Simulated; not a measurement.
# LiVO2: largest site moment and pressure against volume ratio

Results calculated with an electronic-structure code, not measured. Plane-wave density functional theory, PAW datasets, Gaussian smearing 0.05 eV: equation of state, the given cell scaled in volume with shape and atoms relaxed at each volume.

The cell before it is scaled or strained (space group C2/m, No. 12):
```
CELL_PARAMETERS angstrom
1.51690 0.87580 4.90370
-1.43790 -0.83020 9.77520
0.03960 -3.38920 9.77520
ATOMIC_POSITIONS crystal
Li 0.00000 0.00000 0.00000
V 0.50000 0.50000 0.00000
O 0.25120 0.23920 0.00000
O 0.74880 0.76080 0.00000
Li 0.00000 0.00000 0.50000
V 0.50000 0.50000 0.50000
O 0.25120 0.23920 0.50000
O 0.74880 0.76080 0.50000
```

Settings of every row: paw set soft_2; functional PBE; spin treatment collinear; moment partition spheres; spin axis none; wave cutoff 420 eV; k mesh 10x10x5; symmetry use detected.

Atom:
| element | hubbard u (eV) |
| --- | --- |
| Li | 0 |
| V | 3.25 |
| O | 0 |
| O | 0 |
| Li | 0 |
| V | 3.25 |
| O | 0 |
| O | 0 |

Limits: not tested for a lower state; state of the open shells carried from another run.

| row | volume ratio | V (Å³/atom) | largest site moment (μB) | pressure (GPa) | energy above given cell (meV per atom) |
| --- | --- | --- | --- | --- | --- |
| 1 | 0.945 | 8.818 | 1.493 | 7.39 | 11.27 |
| 2 | 0.96 | 8.958 | 1.501 | 5.15 | 5.81 |
| 3 | 0.98 | 9.145 | 1.511 | 2.44 | 1.41 |
| 4 | 1 | 9.331 | ? | ? | ? |
| 5 | 1.02 | 9.518 | 1.529 | -2.176 | 1.3 |
| 6 | 1.04 | 9.705 | 1.537 | -4.146 | 5 |
| 7 | 1.07 | 9.985 | 1.549 | -6.748 | 14.58 |
| 8 | 1.1 | 10.264 | 1.559 | -8.951 | 28.32 |

Question: what largest site moment and pressure should row 4 give?

Worked fit of largest site moment. Take t = volume ratio − 1. The shown rows have t = -0.055, -0.04, -0.02, 0.02, 0.04, 0.07, 0.1. Least squares give largest site moment = 1.5202 + 0.455 × t − 0.66 × t² μB; a straight line predicts inner rows, each left out in turn, worse (root mean square 0.0014 against 0.00029 μB). All shown rows lie on it to the printed digit. The withheld row has t = 0, so the fit gives 1.5202 + 0.455 × (0) − 0.66 × (0)² = 1.520 μB.

The calculation gave 1.52 μB. The fit meets it to the printed digit.

Worked fit of pressure. Take u = (V_r/V)^(2/3) − 1 with V_r = 9.518 Å³ an atom, which is twice the finite (Eulerian) strain; such expansions in the strain, on which the Birch-Murnaghan equation of state is built, carry the rest volume and the bulk modulus. The shown rows have u = 0.05225, 0.04125, 0.02701, 0, -0.01289, -0.03143, -0.04906. Least squares give pressure = −2.1772 + 158.668 × u + 442.16 × u² + 473.1 × u³ GPa; a parabola predicts inner rows, each left out in turn, worse (root mean square 0.017 against 0.0064 GPa). The rows lie off it by 0.002, -0.003, 0.000, 0.001, 0.004, -0.006, 0.002 (root mean square 0.0032 GPa). The pressure vanishes at u = 0.0132, or V = 9.332 Å³ an atom, and there the bulk modulus with shape and atoms relaxed is B = −V dP/dV = (2/3)(1 + u) dP/du = 115 GPa. The withheld row has u = 0.01332, so the fit gives −2.1772 + 158.668 × (0.01332) + 442.16 × (0.01332)² + 473.1 × (0.01332)³ = 0.016 GPa.

The calculation gave 0.03 GPa. The fit lies 0.014 GPa (47 % of the value, 0.086 % of the column's range) below it; its largest miss of a shown row is 0.006 GPa.

The other values of row 4: energy above given cell 0 meV per atom.

Run times: 8 of the runs behind this (inputs of 8 atoms) took 63 s to 2.6 min of wall time each (median 1.8 min), on 4 threads of Arm Neoverse V2. Launch command: `dft run input.yaml --threads 4 --pin off --max-ram 7168MiB --backend cpu --events-out ev --progress --plain --runs-dir out`. The hosts were shared, and the program was a development build.
